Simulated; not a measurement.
# ThCN (P-3m1): a single-point run

Wanted: a converged single-point run for ThCN (P-3m1), and a check of what comes out. The structure is shown as the input types it.

Program: an electronic-structure code. Level of theory: DFT PBE, scalar-relativistic, plane waves, PAW. These are calculated values, not measurements.

7 further runs of the same task are left out: 7 set aside as unsound or not needed.

## Step 1: The calculation

input.yaml reads:

```yaml
crystal:
  lattice:
    - [3.467231358916, -2.002902457561, 0.118850778975]
    - [3.467231358916, 2.002902457561, 0.118850778975]
    - [-0.2562381424116, 0.0, 7.409867783556]
  atoms:
    - { symbol: Xx, position: [0.5001311250101, 0.5001311250101, 0.4149578747779] }
    - { symbol: C, position: [0.4998688749899, 0.4998688749899, 0.5850421252221] }
    - { symbol: "N", position: [0.1666229499364, 0.1666229499364, 0.8792492751903] }
    - { symbol: "N", position: [0.8333770500636, 0.8333770500636, 0.1207507248097] }
    - { symbol: Th, position: [0.8332793004578, 0.8332793004578, 0.8029483332313] }
    - { symbol: Th, position: [0.1667206995422, 0.1667206995422, 0.1970516667687] }
basis:
  ecutwfc: 420
  ecutrho_ratio: 4
kpoints:
  mp_grid: { grid: [6, 6, 4] }
hamiltonian:
  xc: pbe
scf:
  occupations: { method: gaussian, width: 0.05 }
  max_iter: 75
output:
  forces: true
  stress: true
```

Run with:

```bash
$ dft run input.yaml --threads 8 --pin off --max-ram 12288MiB --backend cpu --events-out ev --progress --plain --runs-dir out
```

The program printed:

```text
Error: YAML parse error: error: line 7 column 17: `Xx` is not an element symbol (H … Og, case-exact)
 --> <input>:7:17
  |
5 |     - [-0.2562381424116, 0.0, 7.409867783556]
6 |   atoms:
7 |     - { symbol: Xx, position: [0.5001311250101, 0.5001311250101, 0.4149578747779]…
  |                 ^ `Xx` is not an element symbol (H … Og, case-exact)
8 |     - { symbol: C, position: [0.4998688749899, 0.4998688749899, 0.5850421252221] …
9 |     - { symbol: "N", position: [0.1666229499364, 0.1666229499364, 0.8792492751903…
  |
```

Wall time 0.02 s (8 threads of Arm Neoverse V1, shared host); peak memory 0.02 GiB.

## Step 2: Reading the log

The run ended at the input check. The line that matters: «line 7 column 17: `Xx` is not an element symbol (H … Og, case-exact)»

An atom's symbol is no element symbol as the program reads them.

Remedy: write the element's symbol correctly.

## Step 3: Results

| quantity | value |
| --- | --- |
| ending | refused |
| cause | no such element symbol |

Nothing from this run should be quoted.
